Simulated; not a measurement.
BRh, space group P6_3/mmc, a comparison of functionals at one structure

With the program through its Python package.

Run as a notebook:

In [1]:
```python
import dft as az

MESH = (10, 10, 7)
OCCUPATIONS = "cold"
EXTRA_BANDS = 12

cell = (
    az.Lattice.from_parameters(3.37707028, 3.37707028, 4.09568486, alpha=90, beta=90, gamma=120)
    .space_group(194)
    .atom("B", (0.0, 0.0, 0.0))
    .atom("Rh", (2 / 3, 1 / 3, 0.75))
)
```

In [2]:
```python
len(cell.resolved().sites)
```
Out [2]:
```text
4
```

In [3]:
```python
model = (
    cell.calculation()
    .basis(35 * az.Ry, density_ratio=6)
    .kpoints(*MESH)
    .occupations(OCCUPATIONS)
    .scf(extra_bands=EXTRA_BANDS)
    .forces()
    .stress()
)
```

In [4]:
```python
rows = []
for value in ["blyp", "pbesol", "rpbe", "pbe", "r2scan"]:
    r = model.functional(value).run(threads=1, pin="off").report
    rows.append((value, r["free_energy_ev"] / len(r["lattice"]["sites"]), r["n_iterations"], sum(r["stress_gpa"][i][i] for i in range(3)) / 3, max(abs(f) for row in r["forces_ev_ang"] for f in row), r["n_kpoints"]))
```
```text
DeckWarning: basis.ecutwfc = 476.19925930478996 eV is below the records' recommended 500 eV, and the density's cutoff is lower with it unless basis.ecutrho_ratio is high enough to keep the records' density cutoff: compare with a run at a higher cutoff
```

In [5]:
```python
print("  functional   F/atom (eV)    iterations       P (GPa)  max force (eV/A)      k-points")
for row in rows:
    print(f"{str(row[0]):>12s}  {row[1]:12.5f}  {row[2]:12d}  {row[3]:12.3f}  {row[4]:16.4f}  {row[5]:12d}")
```
```text
  functional   F/atom (eV)    iterations       P (GPa)  max force (eV/A)      k-points
        blyp   -3286.96212             6        14.821            0.0000            56
      pbesol   -3246.13856             6        -4.599            0.0000            56
        rpbe   -3284.07827             6         7.561            0.0000            56
         pbe   -3279.79483             5         3.268            0.0000            56
      r2scan   -3286.34797             6        -0.824            0.0000            56
```

Reading the output:
- The cutoff lies under the one recommended for these potentials in some of the runs.
- Under the recommended cutoff a pressure can be off by several GPa, even in sign.
- BLYP can be off by several per cent in the lattices of metals, and by several GPa in the pressure at a fixed cell.
- The mesh is modest for a metal, so energies can be off by several to tens of meV an atom and pressures by half a GPa or more; differences at equal mesh fare better.
- Forces vanish by symmetry here and test nothing.
- Pressure is positive in compression.
- This cell is a computed structure, which may not be the phase found in nature.
- Warnings are shown shortened and without file and line.
- Total energies of different functionals can't be compared; pressures, moments and gaps at this one structure can.
- Wall time of the script: 23 s on 1 thread of Arm Neoverse V1, on a shared host, peak memory 0.57 GiB.

(Lines on the test bed's own set-up are left out of the output.)
